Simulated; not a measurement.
# MgF2: response to strain

Aim: deform MgF2 (zz strain of -1 %) and compute stress, forces and field gradients with LAPW, PAW and all-electron datasets made for the crystal.

Program: an electronic-structure code. Level of theory: DFT LDA, scalar-relativistic. These are calculated values, not measurements.

**1. The system as given**

The structure is tetragonal, space group P4_2/mnm (No. 136). Conventional cell: a = 4.621 Å, b = 4.621 Å, c = 3.016 Å, α = 90.00°, β = 90.00°, γ = 90.00°. Mg (site symmetry mmm) has 6 F at 1.98 Å as nearest neighbours. F (site symmetry m2m) has 3 Mg at 1.98 Å as nearest neighbours.

Coordinates:

```xyz
6
Lattice="4.6213 0.0000 0.0000 0.0000 4.6213 0.0000 0.0000 0.0000 3.0159" Properties=species:S:1:pos:R:3 pbc="T T T"
Mg    0.0000    0.0000    0.0000
Mg    2.3106    2.3106    1.5080
F     1.3993    1.3993    0.0000
F     0.9113    3.7100    1.5080
F     3.2220    3.2220    0.0000
F     3.7100    0.9113    1.5080
```

Atoms are numbered in the order of the input: Mg1, Mg2, F3, F4, F5, F6.

**2. After the deformation**

Space group P4_2/mnm before, P4_2/mnm after.

**3. LAPW, all electrons**

Contents of input.yaml:

```yaml
crystal:
  lattice:
    - [4.6213, 0.0, 0.0]
    - [0.0, 4.6213, 0.0]
    - [0.0, 0.0, 2.985741]
  atoms:
    - { symbol: Mg, position: [0.0, 0.0, 0.0] }
    - { symbol: Mg, position: [0.5, 0.5, 0.5] }
    - { symbol: F, position: [0.3028, 0.3028, 0.0] }
    - { symbol: F, position: [0.1972, 0.8028, 0.5] }
    - { symbol: F, position: [0.6972, 0.6972, 0.0] }
    - { symbol: F, position: [0.8028, 0.1972, 0.5] }
kpoints:
  mp_grid: { grid: [5, 5, 7] }
  band_path:
    path:
      - [0.0, 0.0, 0.0]
      - [0.0, 0.5, 0.0]
      - [0.5, 0.5, 0.0]
      - [0.0, 0.0, 0.0]
      - [0.0, 0.0, 0.5]
      - [0.0, 0.5, 0.5]
      - [0.5, 0.5, 0.5]
      - [0.0, 0.0, 0.5]
      - [0.0, 0.5, 0.0]
    npoints: 5
scf:
  occupations: { method: fermi_dirac, width: 0.02 }
hamiltonian:
  xc: lda
  pseudopotentials: { kind: all_electron, lapw: { basis_error: 0.001 } }
output:
  forces: true
  stress: true
  eigenvalues: true
```

Run with:

```console
$ dft run input.yaml --threads 2 --pin off --max-ram 8192MiB --backend cpu --events-out ev --progress --plain --runs-dir out
```

What it wrote:

```text
LAPW: plane waves up to 9.865 Å⁻¹, error target 1.0e-3 eV per atom; small_component_spin mean_spin; F in spheres of 0.974 Å, 7 of its electrons in bands, Dirac shells []; Mg in spheres of 0.998 Å, 10 of its electrons in bands, Dirac shells []
Engine: dft
Pseudopotentials: kind: all_electron
Pseudopotential: Mg, LAPW, valence charge 10, Koelling and Harmon's equation, gaussian nucleus
Pseudopotential: F, LAPW, valence charge 7, Koelling and Harmon's equation, gaussian nucleus
Functional definition: SPW92
  exchange = slater_x
  correlation = pw_c
Crystal: 6 atoms, lattice volume = 63.765 Å³
Basis set: ecut = 370.80896469581984 eV, 1049 PW (Γ), exchange–correlation at level 2
Bands: 30, of which v1, the nominal top of the filled ones, is band 24 counted from 1 (23 counted from 0)
Symmetry: 16 space group operations
Space group: P42/mnm (ITA 136), of the structure as read, at distance tolerance 4.0e-5 Å
k-points: 24 of 175
Non-local potential: Mg, projectors of the file, none
Non-local potential: F, projectors of the file, none
Initial density: superposition of atomic densities (chi_scale 0.1, normalization cell, long waves kept (reshape's long-wave potential 0.01 eV rms))
Initial wavefunctions: plane waves of lowest kinetic energy (no species holds an atomic orbital)
Functional: x = slater, c = lda
iter 1 solved again at ethr=6.08e-3 eV; its pass at ethr=1.00e-1 eV (dr2=2.92e0 eV) is discarded
SCF iter   1: F=—  HF=-21688.311370 eV  |F-HF|=—  |Δ(HF+E_count)|=         —  Δρ=6.94e-2  dr2=2.91e0  ethr=6.08e-3  ⟨swp⟩=2.0  Hψ=4738  notcnv=0
preconditioner: auto → Resta (q_TF=auto, 2.602 Å⁻¹)  ε∞=2.6  [insulator: Δε(μ)=8.703 eV  Ē_g=20.933 eV  σ=0.020 eV  W_gap=1.00  n_scr=18 (ndim 8)  ℏωp=26.3 eV  f_vac=0.000  D(μ)=0.00/eV (n_scr^D=0)  ε∞_Penn≈2.6]
iter 2 solved again at ethr=3.19e-4 eV; its pass at ethr=6.07e-3 eV (dr2=1.53e-1 eV) is discarded
SCF iter   2: F=—  HF=-21686.028527 eV  |F-HF|=—  |Δ(HF+E_count)|=    2.28e0  Δρ=1.61e-2  dr2=1.53e-1  ethr=3.19e-4  ⟨swp⟩=2.1  Hψ=3869  notcnv=0
SCF iter   3: F=—  HF=-21685.867216 eV  |F-HF|=—  |Δ(HF+E_count)|=   1.61e-1  Δρ=1.70e-2  dr2=1.92e-1  ethr=3.18e-4  ⟨swp⟩=2.7  Hψ=2196  notcnv=0
SCF iter   4: F=—  HF=-21685.835410 eV  |F-HF|=—  |Δ(HF+E_count)|=   3.18e-2  Δρ=3.00e-3  dr2=6.03e-3  ethr=3.18e-4  ⟨swp⟩=2.0  Hψ=2160  notcnv=0
SCF iter   5: F=—  HF=-21685.834861 eV  |F-HF|=—  |Δ(HF+E_count)|=   5.48e-4  Δρ=5.41e-4  dr2=2.10e-4  ethr=1.26e-5  ⟨swp⟩=2.0  Hψ=2160  notcnv=0
SCF iter   6: F=—  HF=-21685.834838 eV  |F-HF|=—  |Δ(HF+E_count)|=   2.32e-5  Δρ=7.26e-5  dr2=4.05e-6  ethr=4.37e-7  ⟨swp⟩=2.0  Hψ=2016  notcnv=0
SCF iter   7: F=—  HF=-21685.834838 eV  |F-HF|=—  |Δ(HF+E_count)|=   3.20e-7  Δρ=1.77e-5  dr2=2.13e-7  ethr=8.45e-9  ⟨swp⟩=2.0  Hψ=2016  notcnv=0
SCF iter   8: F=-21685.834838 eV  HF=-21685.834838 eV  |F-HF|=9.09e-11  |Δ(HF+E_count)|=   9.47e-8  Δρ=1.87e-6  dr2=3.75e-9  ethr=4.43e-10  ⟨swp⟩=2.0  Hψ=2017  notcnv=0
SCF 1 converged in 8 iterations: F = -21685.834838 eV  dr2 = 3.75e-9
NSCF: frozen V_eff on 41 k-points
SCF converged after 8 iterations
Free energy (F): -21685.834838 eV
Harris-Foulkes:  -21685.834838 eV  (|F-HF|=9.09e-11)
Internal energy: -21685.834838 eV  (E = F + TS)
E sigma→0 (E₀):  -21685.834838 eV
Fermi energy:    5.569180 eV
--- Per-component energies (eV) ---
  E_band       = -827.344786
  E_kinetic    = 21658.084555
  E_xc         = -1927.920436
  E_electrostatic = -41415.998957  (all electrons and nuclei)
  E_smearing   = -0.000000  (= −TS)
  E_closure    = 0.000000  (closes the sum)
  E_atoms      = -21651.222390  (free atoms, spherical and without spin; not in F)
  Σ components = -21685.834838   (vs F -21685.834838, Δ=0.00e0)
  Basis errors (estimates in eV, not in F): energy 4.4e-4 per atom: plane waves 3.9e-4 (2.3e-4 summed), levels above the bands 1.7e-255, relativity 6.2e-9, radial functions 4.1e-5, core shells 8.3e-7; eigenvalues (radial functions only) 5.2e-6; not estimated: angular momenta, meshes, grids; target (lapw.basis_error) 1.0e-3; muffin-tin radii F 0.974 Å, Mg 0.998 Å
--- Forces (eV/Å), atoms counted from 1 ---
  atom   1  Mg     0.00000000    -0.00000000     0.00000000
  atom   2  Mg     0.00000000     0.00000000     0.00000000
  atom   3  F     -0.00245570    -0.00245570     0.00000000
  atom   4  F      0.00245570    -0.00245570     0.00000000
  atom   5  F      0.00245570     0.00245570     0.00000000
  atom   6  F     -0.00245570     0.00245570     0.00000000
  max |Σ_I F_I| component: 4.34e-19 eV/Å
--- Stress (GPa, compression-positive) ---
       -2.736202       0.000000       0.000000
        0.000000      -2.736202       0.000000
        0.000000       0.000000       0.072283
  P = ⅓ Tr σ = -1.8000 GPa (-18.000 kbar)
--- Band table (eV; the first three rows and the last of 24) ---
  k-point 0: bands = ["-67.7638", "-67.7627", "-35.2144", "-35.2144", "-35.1909", "-35.1909", "-35.1907", "-35.1867", "-18.3996", "-17.4884", "-17.4884", "-17.4088", "-2.2037", "-0.6095", "-0.1598", "-0.1598", "0.1320", "0.1990", "0.8491", "0.8491", "1.3678", "1.7377", "1.7377", "2.0861", "9.0515", "14.1539", "14.1539", "15.7260", "16.2349", "17.6490"]
  k-point 1: bands = ["-67.7631", "-67.7621", "-35.2114", "-35.2114", "-35.2017", "-35.1982", "-35.1906", "-35.1906", "-18.3123", "-17.4738", "-17.4738", "-17.4133", "-2.0629", "-0.4592", "-0.0921", "-0.0921", "-0.0302", "0.0607", "0.6465", "0.6465", "0.9548", "1.6664", "1.6664", "1.9844", "9.6751", "14.6240", "14.6240", "16.0036", "16.2710", "17.5947"]
  k-point 2: bands = ["-67.7615", "-67.7608", "-35.2261", "-35.2239", "-35.2043", "-35.2043", "-35.1903", "-35.1903", "-18.0850", "-17.4526", "-17.4406", "-17.4406", "-1.6909", "-0.4635", "-0.2236", "-0.0410", "-0.0344", "-0.0344", "0.1800", "0.3576", "0.3576", "1.4679", "1.4679", "1.6738", "11.1591", "15.7185", "15.7185", "15.9539", "16.4258", "17.5835"]
  k-point 23: bands = ["-67.7600", "-67.7600", "-35.2455", "-35.2450", "-35.1973", "-35.1968", "-35.1916", "-35.1915", "-17.6541", "-17.6259", "-17.4633", "-17.4567", "-1.7658", "-1.7067", "-1.0185", "-1.0083", "0.1842", "0.4953", "0.5777", "0.8114", "1.3341", "1.3960", "1.5078", "1.5477", "14.3779", "15.1222", "15.1726", "15.6434", "16.7758", "16.8324"]
```

Wall time 14 s (2 threads of Arm Neoverse V2, shared host); peak memory 0.4 GiB.

Read from it: pressure -1.80 GPa; gap 6.97 eV, direct at Γ; largest force 0.003 eV/Å.

**4. Frozen-core PAW**

Contents of input.yaml:

```yaml
crystal:
  lattice:
    - [4.6213, 0.0, 0.0]
    - [0.0, 4.6213, 0.0]
    - [0.0, 0.0, 2.985741]
  atoms:
    - { symbol: Mg, position: [0.0, 0.0, 0.0] }
    - { symbol: Mg, position: [0.5, 0.5, 0.5] }
    - { symbol: F, position: [0.3028, 0.3028, 0.0] }
    - { symbol: F, position: [0.1972, 0.8028, 0.5] }
    - { symbol: F, position: [0.6972, 0.6972, 0.0] }
    - { symbol: F, position: [0.8028, 0.1972, 0.5] }
kpoints:
  mp_grid: { grid: [5, 5, 7] }
scf:
  occupations: { method: fermi_dirac, width: 0.02 }
hamiltonian:
  xc: lda
  pseudopotentials: { kind: paw }
output:
  forces: true
  stress: true
  eigenvalues: true
  efg: { contact_densities: true }
```

Run with:

```console
$ dft run input.yaml --threads 2 --pin off --max-ram 8192MiB --backend cpu --events-out ev --progress --plain --runs-dir out
```

What it wrote:

```text
[... 1 set-up line as earlier in the session ...]
Pseudopotentials: kind: paw
Pseudopotential: Mg, paw, valence charge 10, recommended cutoff 420 eV (normal)
Pseudopotential: F, paw, valence charge 7, recommended cutoff 420 eV (normal)
[... 3 set-up lines as earlier in the session ...]
Crystal: 6 atoms, lattice volume = 63.765 Å³
Basis set: ecut = 420 eV, 1241 PW (Γ)
Bands: 30, of which v1, the nominal top of the filled ones, is band 24 counted from 1 (23 counted from 0)
[... 2 set-up lines as earlier in the session ...]
k-points: 24 of 175
Non-local potential: Mg, projectors of the file, l = 0: 3, l = 1: 2, l = 2: 1
Non-local potential: F, projectors of the file, l = 0: 2, l = 1: 2, l = 2: 1
PAW form: soft (Blöchl's): semilocal exchange-correlation on the pseudo side does not see the compensation charge
PAW frozen core: Mg, regenerated for the run's functional, and the local potential with it (the file was generated under x = pbe(κ = 0.804, μ = 0.2195149727645171), c = pbe(β = 0.06672455060314922))
PAW frozen core: F, regenerated for the run's functional, and the local potential with it (the file was generated under x = pbe(κ = 0.804, μ = 0.2195149727645171), c = pbe(β = 0.06672455060314922))
PAW one-centre angular grid: Mg, 110 points (default); XC on 64 Gauss nodes
PAW one-centre angular grid: F, 110 points (default); XC on 64 Gauss nodes
Initial density: superposition of atomic densities (neutral atoms: chi_scale 0, normalization atom), corrected by the library's trained network
Initial wavefunctions: pseudopotential atomic-orbital guess
[... 1 set-up line as earlier in the session ...]
SCF iter   1: F=—  HF=-6988.740699 eV  |F-HF|=—  |Δ(HF+E_count)|=         —  Δρ=2.17e-2  dr2=2.03e-1  ethr=1.77e-3  ⟨swp⟩=6.1  Hψ=3337  notcnv=0
preconditioner: auto → Resta (q_TF=auto, 2.602 Å⁻¹)  ε∞=2.8  [insulator: Δε(μ)=6.727 eV  Ē_g=19.345 eV  σ=0.020 eV  W_gap=1.00  n_scr=18 (ndim 8)  ℏωp=26.3 eV  f_vac=0.085  D(μ)=0.00/eV (n_scr^D=0)  ε∞_Penn≈2.8]
SCF iter   2: F=—  HF=-6988.671382 eV  |F-HF|=—  |Δ(HF+E_count)|=   6.93e-2  Δρ=5.04e-3  dr2=4.68e-3  ethr=4.23e-4  ⟨swp⟩=2.0  Hψ=1285  notcnv=0  defer=39
SCF iter   3: F=—  HF=-6988.669039 eV  |F-HF|=—  |Δ(HF+E_count)|=   2.34e-3  Δρ=2.14e-3  dr2=1.48e-3  ethr=9.76e-6  ⟨swp⟩=2.0  Hψ=1362  notcnv=0  defer=15
automatic band count: iteration 3 solves 29 bands in place of 30: the levels show a gap, and the empty bands left out lie too high to hold charge; the band table lists the bands solved (type scf.n_extra_bands for more)
SCF iter   4: F=—  HF=-6988.668517 eV  |F-HF|=—  |Δ(HF+E_count)|=   5.22e-4  Δρ=3.36e-4  dr2=4.27e-5  ethr=3.08e-6  ⟨swp⟩=2.4  Hψ=1002  notcnv=0  defer=15
SCF iter   5: F=—  HF=-6988.668512 eV  |F-HF|=—  |Δ(HF+E_count)|=   4.99e-6  Δρ=5.24e-5  dr2=6.49e-7  ethr=8.89e-8  ⟨swp⟩=2.9  Hψ=1399  notcnv=0  defer=15
SCF iter   6: F=-6988.668512 eV  HF=-6988.668512 eV  |F-HF|=9.24e-8  |Δ(HF+E_count)|=   1.24e-7  Δρ=1.26e-5  dr2=6.09e-8  ethr=2.08e-10  ⟨swp⟩=7.4  Hψ=3007  notcnv=0
SCF 1 converged in 6 iterations: F = -6988.668512 eV  dr2 = 6.09e-8
SCF converged after 6 iterations
Free energy (F): -6988.668512 eV
Harris-Foulkes:  -6988.668512 eV  (|F-HF|=9.24e-8)
Internal energy: -6988.668512 eV  (E = F + TS)
E sigma→0 (E₀):  -6988.668512 eV
Fermi energy:    5.742609 eV
--- Per-component energies (eV) ---
  E_band       = -819.714414
  E_kinetic    = 981.631237
  E_local      = -5270.584346  (includes V_loc(G=0)·N_el)
  E_nonlocal   = 494.835036
  E_hartree    = 1891.279044
  E_xc         = -372.644330
  E_vxc        = -482.820216  (∫ρ·V_xc dr)
  E_paw        = -1293.230139  (= ΣΔE_a)
  E_vpaw       = -325.338675  (= ΣTr[D̂ρ^β])
  E_aug_tail   = 0.008073  (compensation charges beyond the density's cutoff)
  E_ewald      = -3420.717053
  E_core_change = 0.753966  (= ΣΔE_core)
  E_smearing   = -0.000000  (= −TS)
  E_closure    = 0.000000  (closes the sum)
  Σ components = -6988.668512   (vs F -6988.668512, Δ=0.00e0)
--- Forces (eV/Å), atoms counted from 1 ---
  atom   1  Mg     0.00000000    -0.00000000     0.00000000
  atom   2  Mg     0.00000000     0.00000000     0.00000000
  atom   3  F     -0.00040186    -0.00040186     0.00000000
  atom   4  F      0.00040186    -0.00040186     0.00000000
  atom   5  F      0.00040186     0.00040186     0.00000000
  atom   6  F     -0.00040186     0.00040186     0.00000000
  max |Σ_I F_I| component: 6.51e-19 eV/Å
--- Stress (GPa, compression-positive) ---
       -2.868364       0.000000       0.000000
        0.000000      -2.868364       0.000000
        0.000000       0.000000      -0.110914
  P = ⅓ Tr σ = -1.9492 GPa (-19.492 kbar)
--- PAW observables at the nuclei: V_zz in 10²¹ V/m², potentials from the cell's mean, atoms counted from 1 ---
  atom   1  Mg V_zz =    -0.435461   η = 0.9828   by run symmetry: allowed
            electrostatic potential = -1100.050857 V   contact ρ = 7712.601946 e/Å³
  atom   2  Mg V_zz =    -0.435461   η = 0.9828   by run symmetry: allowed
            electrostatic potential = -1100.050857 V   contact ρ = 7712.601946 e/Å³
  atom   3  F  V_zz =    -4.883083   η = 0.4206   by run symmetry: allowed
            electrostatic potential = -735.696540 V   contact ρ = 3083.115723 e/Å³
  atom   4  F  V_zz =    -4.883083   η = 0.4206   by run symmetry: allowed
            electrostatic potential = -735.696540 V   contact ρ = 3083.115723 e/Å³
  atom   5  F  V_zz =    -4.883083   η = 0.4206   by run symmetry: allowed
            electrostatic potential = -735.696540 V   contact ρ = 3083.115723 e/Å³
  atom   6  F  V_zz =    -4.883083   η = 0.4206   by run symmetry: allowed
            electrostatic potential = -735.696540 V   contact ρ = 3083.115723 e/Å³
--- Band table (eV; the first three rows and the last of 24) ---
  k-point 0: bands = ["-67.6096", "-67.6084", "-35.0677", "-35.0677", "-35.0438", "-35.0438", "-35.0427", "-35.0388", "-18.2393", "-17.3231", "-17.3231", "-17.2444", "-2.0405", "-0.4423", "0.0038", "0.0038", "0.2942", "0.3621", "1.0126", "1.0126", "1.5297", "1.9001", "1.9001", "2.2514", "9.2332", "14.3269", "14.3269", "15.8874", "16.3991"]
  k-point 1: bands = ["-67.6089", "-67.6079", "-35.0647", "-35.0647", "-35.0536", "-35.0502", "-35.0434", "-35.0434", "-18.1514", "-17.3085", "-17.3085", "-17.2486", "-1.8993", "-0.2918", "0.0721", "0.0721", "0.1339", "0.2230", "0.8101", "0.8101", "1.1173", "1.8292", "1.8292", "2.1497", "9.8549", "14.7957", "14.7957", "16.1644", "16.4358"]
  k-point 2: bands = ["-67.6073", "-67.6066", "-35.0780", "-35.0758", "-35.0576", "-35.0576", "-35.0431", "-35.0431", "-17.9225", "-17.2874", "-17.2754", "-17.2754", "-1.5281", "-0.2997", "-0.0614", "0.1252", "0.1295", "0.1295", "0.3442", "0.5201", "0.5201", "1.6314", "1.6314", "1.8388", "11.3352", "15.8861", "15.8861", "16.1160", "16.5901"]
  k-point 23: bands = ["-67.6058", "-67.6058", "-35.0972", "-35.0968", "-35.0507", "-35.0502", "-35.0443", "-35.0442", "-17.4894", "-17.4611", "-17.2983", "-17.2916", "-1.6021", "-1.5429", "-0.8533", "-0.8432", "0.3465", "0.6579", "0.7400", "0.9738", "1.4991", "1.5612", "1.6720", "1.7122", "14.5490", "15.2938", "15.3414", "15.8088", "16.9371"]
```

Run time: 1.2 s. Hardware: 2 threads of Arm Neoverse V2, shared host; peak memory 0.33 GiB.

Result: pressure -1.95 GPa; gap on the k mesh 6.98 eV (an odd mesh misses the zone boundary); Vzz Mg1 -0.44 (η = 0.98), F3 -4.88 (η = 0.42) (10²¹ V/m²).

[end of part 1 of 2]
